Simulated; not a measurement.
# BaO: the band gap up the ladder of functionals

One table from this session's results is given with a row withheld; the runs are named, their logs left out.

Program: an electronic-structure code. PAW datasets, plane waves. The values are computed, spin-unpolarised, and not measurements.

### The cell

The cell was relaxed beforehand with r2SCAN.

The symmetry is P6_3/mmc (No. 194, hexagonal); conventional cell a = 3.787 Å, c = 6.617 Å, 20.54 Å³ an atom. Around Ba lie 6 O at 2.74 Å; around O lie 6 Ba at 2.74 Å.

As a file:

```cif
data_structure
_symmetry_space_group_name_H-M 'P6_3/mmc'
_symmetry_Int_Tables_number 194
_cell_length_a 3.7868
_cell_length_b 3.7868
_cell_length_c 6.6167
_cell_angle_alpha 90.000
_cell_angle_beta 90.000
_cell_angle_gamma 120.000
_cell_volume 82.17
loop_
_atom_site_label
_atom_site_type_symbol
_atom_site_symmetry_multiplicity
_atom_site_Wyckoff_symbol
_atom_site_fract_x
_atom_site_fract_y
_atom_site_fract_z
_atom_site_occupancy
Ba1 Ba 2 c 0.33333 0.66667 0.25000 1
O1 O 2 a 0.00000 0.00000 0.50000 1
```

The first run:

Input file input.yaml:

```yaml
crystal:
  lattice:
    - [3.7867567961, 0.0, 0.0]
    - [-1.893378398, 3.2794275834, 0.0]
    - [0.0, 0.0, 6.6167311945]
  atoms:
    - { symbol: Ba, position: [0.3333333333, 0.6666666667, 0.25] }
    - { symbol: Ba, position: [0.6666666667, 0.3333333333, 0.75] }
    - { symbol: O, position: [0.0, 0.0, 0.5] }
    - { symbol: O, position: [0.0, 0.0, 0.0] }
kpoints:
  mp_grid: { grid: [12, 12, 4] }
  band_path:
    path:
      - [[0.0, 0.0, 0.0], [0.5, -9.140661793888e-18, 0.0], [0.3333333333333, 0.3333333333333, 0.0], [0.0, 0.0, 0.0], [0.0, 0.0, 0.5], [0.5, -9.140661793888e-18, 0.5], [0.3333333333333, 0.3333333333333, 0.5], [0.0, 0.0, 0.5]]
      - [[0.5, -9.140661793888e-18, 0.5], [0.5, -9.140661793888e-18, 0.0]]
      - [[0.3333333333333, 0.3333333333333, 0.5], [0.3333333333333, 0.3333333333333, 0.0]]
    npoints: 10
hamiltonian:
  xc: pbe
scf:
  occupations: { method: fermi_dirac, width: 0.02 }
  n_extra_bands: 5
output:
  forces: true
  stress: true
  eigenvalues: true
  write_density: true
  write_potential: true
  elf: true
  volumetric_format: npy
```

Command:

```sh
$ dft run input.yaml --threads 2 --pin off --max-ram 2211MiB --backend cpu --events-out ev --progress --plain --runs-dir out
```

Among the steps run: Band structure with PBE; r2SCAN at the same geometry; Single point with HSE06; PBE+SOC; PBE0 at the same geometry; LDA at the same geometry; One-shot GW from PBE; DDH-PBE0 at the same geometry; HSE06+SOC; Single point with Hartree-Fock; Single point with LC-ωPBE.

One table of the session follows, with a row left open; its other results are not shown here.

| level | gap (eV) |
| --- | --- |
| PBE | 2.53 |
| r2SCAN | 2.90 |
| HSE06 | 3.81 |
| PBE+SOC | 2.53 |
| PBE0 | 4.53 |
| LDA | 2.41 |
| G0W0@PBE (245 empty bands) | ? |
| G0W0@PBE (608 empty bands) | 3.66 |
| DDH-PBE0 | 4.30 |
| HSE06+SOC | 3.80 |
| Hartree-Fock | 11.32 |
| LC-ωPBE | 9.05 |

**Question.** Estimate the row for G0W0@PBE (245 empty bands).

The run gave: gap (eV): 3.49. In the column «gap (eV)» it lies between r2SCAN (2.90) and G0W0@PBE (608 empty bands) (3.66).

Meshes: PBE 12×12×4, r2SCAN 12×12×4, HSE06 6×6×4, PBE+SOC 12×12×4, PBE0 6×6×4, LDA 12×12×4, DDH-PBE0 6×6×4, HSE06+SOC 6×6×2, Hartree-Fock 6×6×4, LC-ωPBE 6×6×4.

The gap runs from 2.41 eV (LDA) to 11.32 eV (Hartree-Fock). PBE reaches 69 % of the G0W0@PBE value, and r2SCAN 79 %. PBE0 lies 0.73 eV above HSE06, which differs from it by screening the long-range exchange. Hartree-Fock lies above G0W0@PBE by 7.7 eV. G0W0 values are finite-basis, finite-mesh values.

Limits of these values: Warnings in the runs' records: stress exchange threshold loose, stress scf threshold loose.

Cost: 12 timed runs behind this (inputs of 4 atoms) needed 3.1 s to 14 min of wall time each (median 96 s), on 2 threads of Arm Neoverse V2. For example: LDA single point, 3.1 s; PBE band structure, 4.1 s; r2SCAN single point, 6.6 s; LC-wPBE single point, 52 s; HSE06 single point, 1.7 min; PBE0 single point, 1.7 min. Each time covers all that its run computed. The hosts were shared, so the times are rough. The program was a development build.
